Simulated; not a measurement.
## BaF2 with a Ba vacancy: do the settings matter for the field gradients?

Cell: a supercell of BaF2 (fluorite type, Fm-3m) built from a Materials Project structure (computed, not necessarily an observed phase), with all atoms left at the host's positions.

```cif
data_Ba7F16
_symmetry_space_group_name_H-M 'Fm-3m'
_symmetry_Int_Tables_number 225
_cell_length_a 12.4515
_cell_length_b 12.4515
_cell_length_c 12.4515
_cell_angle_alpha 90.000
_cell_angle_beta 90.000
_cell_angle_gamma 90.000
loop_
_atom_site_label
_atom_site_type_symbol
_atom_site_symmetry_multiplicity
_atom_site_Wyckoff_symbol
_atom_site_fract_x
_atom_site_fract_y
_atom_site_fract_z
Ba1 Ba 24 d 0.2500 0.2500 0.0000
Ba7 Ba 4 b 0.5000 0.5000 0.5000
F8 F 32 f 0.1250 0.1250 0.1250
F11 F 32 f 0.6250 0.3750 0.3750
```

One atom of each set is listed; the run and its k-mesh use a cell of 23 atoms with edges of 8.80, 8.80, 8.80 Å.

Reference run. Level of theory: DFT, PBE, plane waves and PAW, scalar-relativistic, 420 eV cutoff, Γ-centred 3×3×3 k-points, Fermi–Dirac smearing 0.01 eV, cell charge -2.

(1) The input is changed as follows: `basis.ecutwfc`: not typed → 600 eV. What happens to V_zz (10²¹ V/m²) and η?

## Answers

(1) 

```csv
site,V_zz reference,η reference,V_zz changed,η changed
Ba1,-5.31,0.70,-5.31,0.70
F8,-1.30,0.00,-1.31,0.00
F11,0.31,0.00,0.32,0.00
```

No V_zz moves by more than 0.01. Sites without a gradient aren't listed. SCF iterations: 9 and 9.

On the reference run: The defect repeats with the cell of 23 atoms, so it feels its images: sites between two images don't show the values beside a lone defect, and zeros or small values of η there can come from the images' arrangement. A uniform background compensates the cell's charge. Without spin–orbit coupling (the program notes it for Ba) the gradients can shift by some per cent, and by up to a factor of two, as the program warns. The neighbours have not yet relaxed around the defect (largest force 0.95 eV/Å), so a real crystal will differ.

Cost: of two timed runs behind this (inputs of 23 atoms), the shorter needed 45 s of wall time and the longer 63 s, on one thread of Arm Neoverse N1. Launch command: `dft run input.yaml --threads 1 --pin off --max-ram 2560MiB --backend cpu --events-out ev --progress --plain --runs-dir out`. The machines were shared with other jobs. The program was a development build.
